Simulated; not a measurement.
TlF (started from an entry of an open crystallographic database), relaxed with r2SCAN+rVV10, was run in a plane-wave code under altered settings. All numbers are computed, without spin polarisation but where a row says otherwise.

```
Tl F
1.0
     0.00000    2.75637    2.75655
     2.75607    0.00000    2.75655
     2.75607    2.75637    0.00000
Tl F
1 1
Direct
  0.00000 0.00000 0.00000
  0.50000 0.50000 0.50000
```

The base run's other keys:
```yaml
kpoints:
  mp_grid: { grid: [4, 4, 4] }
hamiltonian:
  xc: hse06
scf:
  occupations: { method: fixed }
  n_extra_bands: 4
```

It takes 11 iterations with 869 plane waves at 420 eV and 18 k points, and leaves a mean stress of +3.07 GPa. The gap over this mesh is 2.861 eV. It ran on 4 threads of Arm Neoverse V1, on a shared host.

Outcomes, with energy and stress as changes against the base:
```
                                     setting    outcome  ΔF (meV/atom)  Δ mean stress (GPa)  gap on the mesh (eV)  iterations  wall time
 PBE hybrid, exx coeff 0.3, omega 0.2078 1/Å  converged              –                 -0.1                 3.051          12      6.1 s
                        hamiltonian.xc: hiss    refused              –                    –                     –           –      1.9 s
    PBE hybrid, exx coeff 0.3, omega 0.1 1/Å  converged              –                 -0.1                 3.431          12      6.1 s
PBE hybrid, exx coeff 0.75, omega 0.2078 1/Å  converged              –                 -1.0                 4.758          19      7.9 s
```
A dash marks a value that wasn't obtained or can't be compared. Stress is positive in compression. The base took 6.1 s.

- PBE hybrid, exx coeff 0.3, omega 0.2078 1/Å. That is 30 % exact exchange, screened with ω = 0.2078 1/Å, against HSE06's 25 % screened at 0.208 1/Å. The mean stress moves by -0.1 GPa and the gap on the mesh by +0.190 eV (to 3.051). Totals of different functionals aren't comparable.
- hamiltonian.xc: hiss. The input is refused before any iteration. Error: inconsistent input (scf.exx.singularity, hamiltonian.xc): left to auto with a screened hybrid — auto would keep the own limit of the kernel of several ranges that all end (none), and with it the interaction's periodic images, which move energies and levels by what the mesh and the cell leave; type `singularity […]
- PBE hybrid, exx coeff 0.3, omega 0.1 1/Å. That is 30 % exact exchange, screened with ω = 0.1 1/Å, against HSE06's 25 % screened at 0.208 1/Å. The mean stress moves by -0.1 GPa and the gap on the mesh by +0.570 eV (to 3.431). Totals of different functionals aren't comparable. The program warns that on this mesh the truncation of the exchange isn't bounded, so part of the change can be an error of the mesh.
- PBE hybrid, exx coeff 0.75, omega 0.2078 1/Å. That is 75 % exact exchange, screened with ω = 0.2078 1/Å, against HSE06's 25 % screened at 0.208 1/Å. The mean stress moves by -1.0 GPa and the gap on the mesh by +1.897 eV (to 4.758). Totals of different functionals aren't comparable.

Spin-orbit coupling is left out; in compounds of Pb, Bi, Tl or Hg it can lower a gap by up to about 1 eV, split its edges or invert the bands.

The stress of a hybrid is loosely converged in these runs.

The meshes of the hybrids are coarse, so their gaps aren't converged to the digits shown.
